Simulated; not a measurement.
# Strain and the gap of RbSb₂ (C2/m)

A 6-atom cell of RbSb₂ (C2/m) from a materials database, relaxed with r2SCAN. Space group C2/m (No. 12), monoclinic; a = 14.071 Å, b = 4.202 Å, c = 8.714 Å, β = 105.2° in the conventional setting, 41.43 Å³ an atom. Around Rb lie 9 Sb at 3.83–4.40 Å; around Sb lie 2 Sb at 2.84 Å and 5 Rb at 3.83–3.90 Å; around Sb lie 3 Sb at 2.84–2.86 Å and 4 Rb at 3.94–4.40 Å.

The axes x, y and z are those of this cell:
```
CELL_PARAMETERS angstrom
7.03531 -2.10080 0.01460
7.03531 2.10080 0.01460
-2.29810 0.00000 8.40512
ATOMIC_POSITIONS crystal
Rb 0.83668 0.83668 0.30246
Rb 0.16332 0.16332 0.69754
Sb 0.56614 0.56614 0.31169
Sb 0.90443 0.90443 0.89087
Sb 0.09557 0.09557 0.10913
Sb 0.43386 0.43386 0.68831
```

Unstrained: With PBE the valence top lies at Y₂ and the conduction bottom at A, 0.301 eV higher; the smallest vertical gap, at Y₂, is 0.709 eV. r2SCAN gives an indirect gap of 0.601 eV, from Y₂ to A; the least direct gap is 0.938 eV at Y₂. With HSE06 the valence top lies at Y₂ and the conduction bottom at A, 0.846 eV higher; the smallest vertical gap, at Y₂, is 1.226 eV. Meshes: PBE 6×6×4, r2SCAN 6×6×4, HSE06 4×4×2. Strains are changes of length per length, and xy shears are angles. After each strain the atoms were relaxed again with r2SCAN in this cell and within any symmetry left, so distortions that break it or need a larger cell weren't tested; points keep the names that they have in the unstrained zone. Calculated for a static, non-magnetic cell.

Changes of the least gap in eV (an overlap counts as a negative gap):
```tsv
strain	volume change (%)	space group	PBE	r2SCAN	HSE06	energy rise, r2SCAN (meV/atom)
epitaxial -2.47 % in the xy plane, free normal strain +1.79 %	-3.2	C2/m	+0.152	+0.082	+0.089	6.8
isotropic -1.33 % on every length	-3.9	C2/m	+0.072	+0.079	+0.079	3.7
xy shear, engineering strain (angle) +0.32 %	0.0	P-1	0.000	0.000	–	0.0
```

Epitaxial -2.47 % in the xy plane, free normal strain +1.79 %. HSE06: the gap goes from 0.846 to 0.935 eV (+0.089 eV); the edges go from Y₂ → A to Y₂ → Γ–C (0.62). Stress change with r2SCAN, compression positive: xx +0.87, yy +1.34, zz 0.00, xz +0.11 GPa.

Isotropic -1.33 % on every length. HSE06: the gap goes from 0.846 to 0.925 eV (+0.079 eV). Stress change with r2SCAN, compression positive: xx +0.67, yy +0.97, zz +0.65 GPa. For HSE06, dE_g/d ln V = -2.0 eV over this step.

Xy shear, engineering strain (angle) +0.32 %. r2SCAN: the gap goes from 0.601 to 0.601 eV (0.000 eV). Stress change with r2SCAN, compression positive: xx 0.00, yy 0.00, zz 0.00, xy -0.02 GPa.

Spin-orbit coupling is left out, which matters wherever the heavy atoms make up the band edges.

Where an edge lies off the special points, it is a point of the mesh or the k point where a search put PBE's edge or least direct gap, reused for the other functionals, whose own edges may lie a little apart.

The meshes of the hybrids are coarse, so their gaps aren't converged to the digits shown.

Wall-clock times with 6 atoms in the input: PBE single point (4 runs), 11 to 17 s each; r2SCAN single point (4 runs), 25 to 40 s each; HSE06 single point (3 runs), 3.2 to 3.5 min each. They ran on 4 threads of Arm Neoverse V1. Launch command: `dft run input.yaml --threads 4 --pin off --max-ram 4608MiB --backend cpu --events-out ev --progress --plain --runs-dir out`. Each time covers all that its run computed. The hosts were shared, so the times are rough. The program was a development build.
